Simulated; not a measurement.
CsI: relaxation of cell and atoms

The calculation used DFT, r2SCAN, all-electron LAPW, scalar-relativistic.

Command: `dft run input.yaml --threads 1 --pin off --max-ram 2048MiB --backend cpu --events-out ev --progress --plain --runs-dir out` The run took 18 s on 1 thread of AMD EPYC 7R43 64-Core Processor (Zen 3) (shared host).

```yaml
crystal:
  lattice:
    - [4.6267950494, 0.0, 0.0]
    - [0.0, 4.6267950494, 0.0]
    - [0.0, 0.0, 4.6267950494]
  atoms:
    - { symbol: Cs, position: [0.0, 0.0, 0.0] }
    - { symbol: I, position: [0.5, 0.5, 0.5] }
kpoints:
  mp_grid: { grid: [6, 6, 6] }
scf:
  occupations: { method: fermi_dirac, width: 0.02 }
hamiltonian:
  xc: r2scan
  pseudopotentials: { kind: all_electron, lapw: { basis_error: 0.001 } }
output:
  forces: true
  stress: true
relax:
  f_tol: 0.005
  max_steps: 80
  cell: {}
```

No spin–orbit coupling, which matters for the heavy atoms here.

The cell comes from COD entry 9008790, which wasn't checked; take it as a given geometry. The listed cell was then made from it by scaling, straining or moving an atom.

Each frame lists the cell vectors (Å), then Cartesian positions (Å); symmetry keeps all forces zero. Free energies count from the first step, -405584.7944 eV.

The walk took 4 evaluations in all; steps that aren't listed are left out.

Step 1: E = 0.0 meV, P = -0.12 GPa

```
cell 4.6268 0.0000 0.0000 0.0000 4.6268 0.0000 0.0000 0.0000 4.6268
Cs    0.0000    0.0000    0.0000
I     2.3134    2.3134    2.3134
```

Step 2: E = -0.2 meV, P = -0.08 GPa

```
cell 4.6214 0.0000 0.0000 0.0000 4.6214 0.0000 0.0000 0.0000 4.6214
Cs    0.0000    0.0000    0.0000
I     2.3107    2.3107    2.3107
```

Problem. How does the relaxation end?

Solution. It converges, with a = 4.611 Å, b = 4.611 Å, c = 4.611 Å, α = 90.00°, β = 90.00°, γ = 90.00° (conventional cell, space group Pm-3m). The last solve (on a basis chosen afresh for the final cell, so its energy is not quite comparable) gives E = -0.4 meV, P = 0.00 GPa:
```
cell 4.6108 0.0000 0.0000 0.0000 4.6108 0.0000 0.0000 0.0000 4.6108
Cs    0.0000    0.0000    0.0000
I     2.3054    2.3054    2.3054
```
